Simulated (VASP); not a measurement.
# LuH2 (Fm-3m) in VASP: reference runs

Reference runs on LuH2: the cell as given and a disturbed copy, then over a range of volumes.

Program: VASP 6.6.1. These are calculated values, not measurements. Logs are shortened: lines on timing, memory, paths and dates and some standing lists are left out, and cuts for length are marked.

## 1. The crystal as given

It takes space group Fm-3m (No. 225, cubic). Conventional cell: a = 5.033 Å, b = 5.033 Å, c = 5.033 Å, α = 90.00°, β = 90.00°, γ = 90.00°. Lu (site symmetry m-3m) is surrounded by 8 H at 2.18 Å. H (site symmetry -43m) has 4 Lu at 2.18 Å as nearest neighbours.

## 2. Single point, PBE

Contents of INCAR:

```
PREC = Accurate
ENCUT = 520
EDIFF = 1E-7
ISMEAR = -1
SIGMA = 0.05
LREAL = F
LASPH = T
NELM = 60
ALGO = Normal
ISIF = 2
LWAVE = F
LCHARG = F
GGA = PE
NBANDS = 20
```

Contents of KPOINTS:

```
Automatic mesh
0
Gamma
  9 9 9
```

Contents of POSCAR:

```
LuH2
1.0
    0.0000000000      2.5165000000      2.5165000000
    2.5165000000      0.0000000000      2.5165000000
    2.5165000000      2.5165000000      0.0000000000
Lu H
1 2
Direct
    0.0000000000      0.0000000000      0.0000000000
    0.7500000000      0.7500000000      0.7500000000
    0.2500000000      0.2500000000      0.2500000000
```

Potentials or basis: VASP PAW PBE potentials, release 64 (Lu, H).

Started as:

```bash
$ cat potpaw_PBE.64/Lu/POTCAR potpaw_PBE.64/H/POTCAR > POTCAR
$ mpirun -np 1 vasp_std > vasp.out
```

OUTCAR:

```text
PREC = Accurate
   ENCUT = 520
   EDIFF = 1E-7
   ISMEAR = -1
   LREAL = F
   LASPH = T
   NELM = 60
   ISIF = 2
   GGA = PE

 ion  position               nearest neighbor table
   1  0.000  0.000  0.000-   2 2.18   2 2.18   2 2.18   3 2.18   3 2.18   3 2.18   3 2.18   2 2.18

   2  0.750  0.750  0.750-   1 2.18   1 2.18   1 2.18   1 2.18
   3  0.250  0.250  0.250-   1 2.18   1 2.18   1 2.18   1 2.18

  LATTYP: Found a face centered cubic cell.
 ALAT       =     5.0330000000

  Lattice vectors:

 A1 = (   0.0000000000,   2.5165000000,   2.5165000000)
 A2 = (   2.5165000000,   0.0000000000,   2.5165000000)
 A3 = (   2.5165000000,   2.5165000000,   0.0000000000)

Analysis of symmetry for initial positions (statically):
=====================================================================
 Subroutine PRICEL returns:
 Original cell was already a primitive cell.

 Routine SETGRP: Setting up the symmetry group for a
 face centered cubic supercell.

 Subroutine GETGRP returns: Found 48 space group operations
 (whereof 48 operations were pure point group operations)
 out of a pool of 48 trial point group operations.

The static configuration has the point symmetry O_h .

Analysis of symmetry for dynamics (positions and initial velocities):
=====================================================================
 Subroutine PRICEL returns:
 Original cell was already a primitive cell.

 Routine SETGRP: Setting up the symmetry group for a
 face centered cubic supercell.

 Subroutine GETGRP returns: Found 48 space group operations
 (whereof 48 operations were pure point group operations)
 out of a pool of 48 trial point group operations.

The dynamic configuration has the point symmetry O_h .

 Subroutine INISYM returns: Found 48 space group operations
 (whereof 48 operations are pure point group operations),
 and found     1 'primitive' translations

----------------------------------------------------------------------------------------

                                     Primitive cell

  volume of cell :      31.8728

  direct lattice vectors                    reciprocal lattice vectors
     0.000000000  2.516500000  2.516500000    -0.198688655  0.198688655  0.198688655
     2.516500000  0.000000000  2.516500000     0.198688655 -0.198688655  0.198688655
     2.516500000  2.516500000  0.000000000     0.198688655  0.198688655 -0.198688655

  length of vectors
     3.558868430  3.558868430  3.558868430     0.344138845  0.344138845  0.344138845

  position of ions in fractional coordinates (direct lattice)
     0.000000000  0.000000000  0.000000000
     0.750000000  0.750000000  0.750000000
     0.250000000  0.250000000  0.250000000

  ion indices of the primitive-cell ions
   primitive index   ion index
                 1           1
                 2           2
                 3           3

----------------------------------------------------------------------------------------

 KPOINTS: Automatic mesh

Automatic generation of k-mesh.
 Grid dimensions read from file:
 generate k-points for:    9    9    9

 Generating k-lattice:

  Cartesian coordinates                     Fractional coordinates (reciprocal lattice)
    -0.022076517  0.022076517  0.022076517     0.111111111  0.000000000  0.000000000
     0.022076517 -0.022076517  0.022076517     0.000000000  0.111111111  0.000000000
     0.022076517  0.022076517 -0.022076517     0.000000000  0.000000000  0.111111111

  Length of vectors
     0.038237649  0.038237649  0.038237649

  Shift w.r.t. Gamma in fractional coordinates (k-lattice)
     0.000000000  0.000000000  0.000000000

 Subroutine IBZKPT returns following result:
 ===========================================

 Found     35 irreducible k-points:

 Following reciprocal coordinates:
            Coordinates               Weight
  0.000000  0.000000  0.000000      1.000000
  0.111111  0.000000  0.000000      8.000000
  0.222222  0.000000  0.000000      8.000000
  0.333333  0.000000  0.000000      8.000000
  0.444444  0.000000  0.000000      8.000000
  0.111111  0.111111  0.000000      6.000000
[... 27 lines left out ...]
 -0.333333  0.444444  0.111111     24.000000
 -0.333333  0.444444  0.222222     24.000000
   k-points           NKPTS =     35   k-points in BZ     NKDIM =     35   number of bands    NBANDS=     20
   number of dos      NEDOS =    301   number of ions     NIONS =      3
   total plane-waves  NPLWV =  21952
   dimension x,y,z NGX =    28 NGY =   28 NGZ =   28
   dimension x,y,z NGXF=    56 NGYF=   56 NGZF=   56
   ions per type =               1   2
   NGX,Y,Z   is equivalent  to a cutoff of  13.08, 13.08, 13.08 a.u.
   NGXF,Y,Z  is equivalent  to a cutoff of  26.16, 26.16, 26.16 a.u.
 SYSTEM =  unknown system
   PREC   = accura    normal or accurate (medium, high low for compatibility)
   ISTART =      0    job   : 0-new  1-cont  2-samecut
   ICHARG =      2    charge: 1-file 2-atom 10-const
   ISPIN  =      1    spin polarized calculation?
   LNONCOLLINEAR =      F non collinear calculations
   LSORBIT =      F    spin-orbit coupling
   LASPH  =      T    aspherical Exc in radial PAW
   ENCUT  =  520.0 eV  38.22 Ry    6.18 a.u.   6.62  6.62  6.62*2*pi/ulx,y,z
   NELM   =     60;   NELMIN=  2; NELMDL= -5     # of ELM steps
   EDIFF  = 0.1E-06   stopping-criterion for ELM
   LREAL  =      F    real-space projection
   EDIFFG = 0.1E-05   stopping-criterion for IOM
   NSW    =      0    number of steps for IOM
   IBRION =     -1    ionic relax: 0-MD 1-quasi-New 2-CG
   NFREE  =      0    steps in history (QN), initial steepest desc. (CG)
   ISIF   =      2    stress and relaxation
   ISYM   =      2    0-nonsym 1-usesym 2-fastsym
   POTIM  = 0.5000    time-step for ionic-motion
   TEBEG  =    0.0;   TEEND  =   0.0 temperature during run
   PSTRESS=    0.0 pullay stress
   NELECT =      27.0000    total number of electrons
   NUPDOWN=      -1.0000    fix difference up-down
   EMIN   =  10.00;   EMAX   =-10.00  energy-range for DOS
   EFERMI =   0.00;   METHOD = LEGACY
   ISMEAR =    -1;   SIGMA  =   0.05  broadening in eV -4-tet -1-fermi 0-gaus
   EFERMI_NEDOS =   21; number of points for ismear=-14 and -15
   IALGO  =     38    algorithm
   IMIX   =      4    mixing-type and parameters
     AMIX     =   0.40;   BMIX     =  1.00
     AMIX_MAG =   1.60;   BMIX_MAG =  1.00
  volume/ion in A,a.u.               =      10.62        71.70
  Fermi-wavevector in a.u.,A,eV,Ry     =   1.549016  2.927215 32.646494  2.399450
  Thomas-Fermi vector in A             =   2.653883
   LORBIT       =      0    0 simple, 1 ext, 2 COOP (PROOUT), +10 PAW based schemes
   GGA     = PE    functional components
   LHFCALC =     F    Hartree Fock is set to
   AEXX    =    0.0000 exact exchange contribution
   IVDW    =     0    specifies the selected vdW correction
   LEPSILON=     F    determine dielectric tensor
   LRPA    =     F    only Hartree local field effects (RPA)
 non-spin polarized calculation
  energy-cutoff  :      520.00
  volume of cell :       31.87
 maximum number of plane-waves:       881
   NGX = 13   NGY = 13   NGZ = 13

 number of electron      27.0000002 magnetization

 Free energy of the ion-electron system (eV)
  ---------------------------------------------------
  ext. energy  EPLUGINS =         0.00000000
  ---------------------------------------------------
  free energy    TOTEN  =       -13.25293404 eV

  energy without entropy =      -13.24629913  energy(sigma->0) =      -13.24961658

 E-fermi :   2.6835     XC(G=0): -11.0375

 val. band max:        2.6805575619   @ k =  -0.3333   0.2222   0.0000
 cond. band min:       2.7686001445   @ k =  -0.4444   0.2222   0.1111
 fundamental gap:      0.0880425825
 Fermi energy:         2.6834788619

 k-point     1 :       0.0000    0.0000    0.0000
  band No.  band energies     occupation
      1     -53.5058      2.00000
      2     -24.0208      2.00000
      3     -24.0208      2.00000
      4     -24.0208      2.00000
      5      -6.6258      2.00000
      6      -2.5754      2.00000
[... 12 lines left out ...]
     19      12.5688      0.00000
     20      15.0447      0.00000

 k-point     2 :       0.1111    0.0000    0.0000
  band No.  band energies     occupation
      1     -53.5032      2.00000
      2     -24.0743      2.00000
      3     -24.0273      2.00000
      4     -24.0273      2.00000
      5      -6.3434      2.00000
      6      -2.5772      2.00000
[... 12 lines left out ...]
     19      11.5417      0.00000
     20      15.7121      0.00000

 k-point     3 :       0.2222    0.0000    0.0000
  band No.  band energies     occupation
      1     -53.4969      2.00000
      2     -24.2068      2.00000
      3     -24.0439      2.00000
      4     -24.0439      2.00000
      5      -5.5867      2.00000
      6      -2.5810      2.00000
[... 12 lines left out ...]
     19      10.6769      0.00000
     20      14.0483      0.00000

 k-point     4 :       0.3333    0.0000    0.0000
  band No.  band energies     occupation
      1     -53.4896      2.00000
      2     -24.3524      2.00000
      3     -24.0625      2.00000
      4     -24.0625      2.00000
      5      -4.6554      2.00000
      6      -2.5785      2.00000
[... 12 lines left out ...]
     19      11.1950      0.00000
     20      11.8307      0.00000

 k-point     5 :       0.4444    0.0000    0.0000
  band No.  band energies     occupation
      1     -53.4849      2.00000
      2     -24.4448      2.00000
      3     -24.0747      2.00000
      4     -24.0747      2.00000
      5      -4.0460      2.00000
      6      -2.5637      2.00000
[... 12 lines left out ...]
     19       9.3945      0.00000
     20      13.5783      0.00000
[... 606 lines left out ...]
      6      -2.5738      2.00000
[... 12 lines left out ...]
     19      11.2677      0.00000
     20      12.4968      0.00000

 k-point    33 :      -0.4444    0.4444    0.1111
  band No.  band energies     occupation
      1     -53.4779      2.00000
      2     -24.4087      2.00000
      3     -24.1957      2.00000
      4     -24.1624      2.00000
      5      -2.6212      2.00000
      6      -2.5979      2.00000
[... 12 lines left out ...]
     19      10.1142      0.00000
     20      12.2792      0.00000

 k-point    34 :      -0.3333    0.4444    0.1111
  band No.  band energies     occupation
      1     -53.4774      2.00000
      2     -24.3720      2.00000
      3     -24.2541      2.00000
      4     -24.1567      2.00000
      5      -2.6229      2.00000
      6      -2.5351      2.00000
[... 12 lines left out ...]
     19      10.3644      0.00000
     20      12.9254      0.00000

 k-point    35 :      -0.3333    0.4444    0.2222
  band No.  band energies     occupation
      1     -53.4776      2.00000
      2     -24.3378      2.00000
      3     -24.2790      2.00000
      4     -24.1605      2.00000
      5      -2.6012      2.00000
      6      -2.5635      2.00000
[... 12 lines left out ...]
     19       9.9013      0.00000
     20      13.3104      0.00000

------------------------ aborting loop because EDIFF is reached ----------------------------------------

  FORCE on cell =-STRESS in cart. coord.  units (eV):
  Direction    XX          YY          ZZ          XY          YZ          ZX
  --------------------------------------------------------------------------------------
  -------------------------------------------------------------------------------------
  Total       -0.0810754     -0.0810754     -0.0810754      0.0000000     -0.0000000      0.0000000
  in kB       -4.0754810     -4.0754810     -4.0754810      0.0000000     -0.0000000      0.0000000
  external PRESSURE =      -4.0754810 kB  Pullay stress =       0.0000000 kB

 VOLUME and BASIS-vectors are now :
 -----------------------------------------------------------------------------
  energy-cutoff  :      520.00
  volume of cell :       31.87
      direct lattice vectors                 reciprocal lattice vectors
     0.000000000  2.516500000  2.516500000    -0.198688655  0.198688655  0.198688655
     2.516500000  0.000000000  2.516500000     0.198688655 -0.198688655  0.198688655
     2.516500000  2.516500000  0.000000000     0.198688655  0.198688655 -0.198688655

 POSITION                                       TOTAL-FORCE (eV/Angst)
 -----------------------------------------------------------------------------------
      0.00000      0.00000      0.00000        -0.000000     -0.000000     -0.000000
      3.77475      3.77475      3.77475        -0.000000     -0.000000     -0.000000
      1.25825      1.25825      1.25825         0.000000      0.000000      0.000000
 -----------------------------------------------------------------------------------
    total drift:                               -0.000000     -0.000000     -0.000000

  FREE ENERGIE OF THE ION-ELECTRON SYSTEM (eV)
  ---------------------------------------------------
  free  energy   TOTEN  =       -13.2529340351 eV

  energy  without entropy=      -13.2462991263  energy(sigma->0) =      -13.24961658
```

It took 20 s on 1 thread of Intel Xeon Platinum 8559C (Emerald Rapids), shared host; peak memory 0.18 GiB.

What came out:

* Free energy: -13.2529 eV
* Pressure: -0.4 GPa
* Band gap on the k mesh: none (metal or under the smearing width)

Levels at points of the mesh, in eV from the Fermi level:
```tsv
k point	band 10	band 11	band 12	band 13	band 14	band 15	band 16	band 17
(0.00, 0.00, 0.00)	-4.88	-4.88	-4.88	-0.62	1.43	1.43	1.43	4.23
```

Spin-orbit coupling is left out, which matters for the levels of Lu.

## 3. Single point, PBE (atoms moved at random, drawn with an rms of 0.05 Å)

Contents of INCAR:

```
PREC = Accurate
ENCUT = 520
EDIFF = 1E-7
ISMEAR = -1
SIGMA = 0.05
LREAL = False
LASPH = True
NELM = 60
ALGO = Normal
ISIF = 2
LWAVE = False
LCHARG = True
GGA = PE
LELF = True
LVHAR = True
NBANDS = 20
```

Contents of KPOINTS:

```
regular mesh
0
Gamma
  9 9 9
```

Contents of POSCAR:

```
LuH2
1.0
    0.0000000000      2.5165000000      2.5165000000
    2.5165000000      0.0000000000      2.5165000000
    2.5165000000      2.5165000000      0.0000000000
Lu H
1 2
Direct
   -0.0095860000     -0.0058400000      0.0158420000
    0.7538000000      0.7340790000      0.7701110000
    0.2336150000      0.2646430000      0.2484990000
```

Potentials or basis: VASP PAW PBE potentials, release 64 (Lu, H).

Started as:

```bash
$ cat potpaw_PBE.64/Lu/POTCAR potpaw_PBE.64/H/POTCAR > POTCAR
$ mpirun -np 1 vasp_std > vasp.out
```

OUTCAR:

```text
PREC = Accurate
   ENCUT = 520
   EDIFF = 1E-7
   ISMEAR = -1
   LREAL = False
   LASPH = True
   NELM = 60
   ISIF = 2
   GGA = PE

 ion  position               nearest neighbor table
   1  0.990  0.994  0.016-   3 2.12   2 2.15   2 2.16   3 2.17   2 2.19   3 2.20   2 2.22   3 2.23

   2  0.754  0.734  0.770-   1 2.15   1 2.16   1 2.19   1 2.22
   3  0.234  0.265  0.248-   1 2.12   1 2.17   1 2.20   1 2.23

  LATTYP: Found a face centered cubic cell.
 ALAT       =     5.0330000000
[... 1139 lines left out ...]

  FORCE on cell =-STRESS in cart. coord.  units (eV):
  Direction    XX          YY          ZZ          XY          YZ          ZX
  --------------------------------------------------------------------------------------
  -------------------------------------------------------------------------------------
  Total       -0.0496095     -0.0654518     -0.0529145     -0.0936472     -0.0876391      0.3478968
  in kB       -2.4937578     -3.2901151     -2.6598963     -4.7074388     -4.4054217     17.4880038
  external PRESSURE =      -2.8145898 kB  Pullay stress =       0.0000000 kB

 VOLUME and BASIS-vectors are now :
 -----------------------------------------------------------------------------
  energy-cutoff  :      520.00
  volume of cell :       31.87
      direct lattice vectors                 reciprocal lattice vectors
     0.000000000  2.516500000  2.516500000    -0.198688655  0.198688655  0.198688655
     2.516500000  0.000000000  2.516500000     0.198688655 -0.198688655  0.198688655
     2.516500000  2.516500000  0.000000000     0.198688655  0.198688655 -0.198688655

 POSITION                                       TOTAL-FORCE (eV/Angst)
 -----------------------------------------------------------------------------------
      2.54167      2.53224      4.99418         0.005509     -0.058118      0.139278
      3.78529      3.83492      3.74425         0.065520     -0.237714      0.004311
      1.29132      1.21324      1.25387        -0.071029      0.295832     -0.143589
 -----------------------------------------------------------------------------------
    total drift:                                0.000200      0.000007      0.000039

  FREE ENERGIE OF THE ION-ELECTRON SYSTEM (eV)
  ---------------------------------------------------
  free  energy   TOTEN  =       -13.2355588793 eV

  energy  without entropy=      -13.2290338839  energy(sigma->0) =      -13.23229638
```

stdout:

```text
POSCAR found type information on POSCAR LuH
 POSCAR found :  2 types and       3 ions
 scaLAPACK will be used
 LDA part: xc-table for (Slater+PW92), standard interpolation
 POSCAR, INCAR and KPOINTS ok, starting setup
 FFT: planning ... GRIDC
 FFT: planning ... GRID_SOFT
 FFT: planning ... GRID
 WAVECAR not read
 entering main loop
```

Wall time 2.5 min (1 thread of Intel Xeon Platinum 8559C (Emerald Rapids), shared host); peak memory 0.36 GiB.

What came out:

```yaml
Free_energy: -13.2356 eV
Pressure: -0.3 GPa
Largest_force: 0.336 eV/Å
Band_gap_on_the_k_mesh: none (metal or under the smearing width)
```

Forces in eV/Å, atoms in the order of the input:
```
Lu   0.006 -0.058  0.139
H    0.066 -0.238  0.004
H   -0.071  0.296 -0.144
```

## 4. Equation of state, PBE, 9.99 Å³/atom (volume scaled by 0.94)

Contents of INCAR:

```
SYSTEM = LuH2
PREC = Accurate ; ENCUT = 520
EDIFF = 1E-7 ; ISMEAR = -1
SIGMA = 0.05 ; LREAL = .FALSE.
LASPH = .TRUE. ; NELM = 100
ALGO = Normal ; ISIF = 2
LWAVE = .FALSE. ; LCHARG = .FALSE.
GGA = PE ; NBANDS = 20
```

Contents of KPOINTS:

```
regular mesh
0
G
  9 9 9
  0 0 0
```

Contents of POSCAR:

```
LuH2
1.0
    0.0000000000      2.4651284426      2.4651284426
    2.4651284426      0.0000000000      2.4651284426
    2.4651284426      2.4651284426      0.0000000000
Lu H
1 2
Direct
    0.0000000000      0.0000000000      0.0000000000
    0.7500000000      0.7500000000      0.7500000000
    0.2500000000      0.2500000000      0.2500000000
```

Started as:

```bash
$ cat potpaw_PBE.64/Lu/POTCAR potpaw_PBE.64/H/POTCAR > POTCAR
$ mpirun -np 1 vasp_std > vasp.out
```

It took 20 s on 1 thread of Intel Xeon Platinum 8559C (Emerald Rapids), shared host; peak memory 0.17 GiB.

The run converged. Its results:

```
Free energy            : -13.2200 eV
Pressure               : 5.9 GPa
Band gap on the k mesh : none (metal or under the smearing width)
```

## 5. Equation of state, PBE, 10.20 Å³/atom (volume scaled by 0.96)

Contents of INCAR:

```
ALGO = Normal
EDIFF = 1E-7
ENCUT = 520
GGA = PE
ISIF = 2
ISMEAR = -1
LASPH = True
LCHARG = False
LREAL = False
LWAVE = False
NBANDS = 20
NELM = 80
PREC = Accurate
SIGMA = 0.05
```

Contents of KPOINTS:

```
k-points
0
Gamma
  9 9 9
```

Contents of POSCAR:

```
LuH2
1.0
    0.0000000000      2.4824890740      2.4824890740
    2.4824890740      0.0000000000      2.4824890740
    2.4824890740      2.4824890740      0.0000000000
Lu H
1 2
Direct
    0.0000000000      0.0000000000      0.0000000000
    0.7500000000      0.7500000000      0.7500000000
    0.2500000000      0.2500000000      0.2500000000
```

Started as:

```bash
$ cat potpaw_PBE.64/Lu/POTCAR potpaw_PBE.64/H/POTCAR > POTCAR
$ mpirun -np 1 vasp_std > vasp.out
```

It took 19 s on 1 thread of Intel Xeon Platinum 8559C (Emerald Rapids), shared host; peak memory 0.17 GiB.

Results (log left out):

| Item | Value |
| --- | --- |
| Free energy | -13.2394 eV |
| Pressure | 3.6 GPa |
| Band gap on the k mesh | none (metal or under the smearing width) |

(Continued in part 2 of 2.)
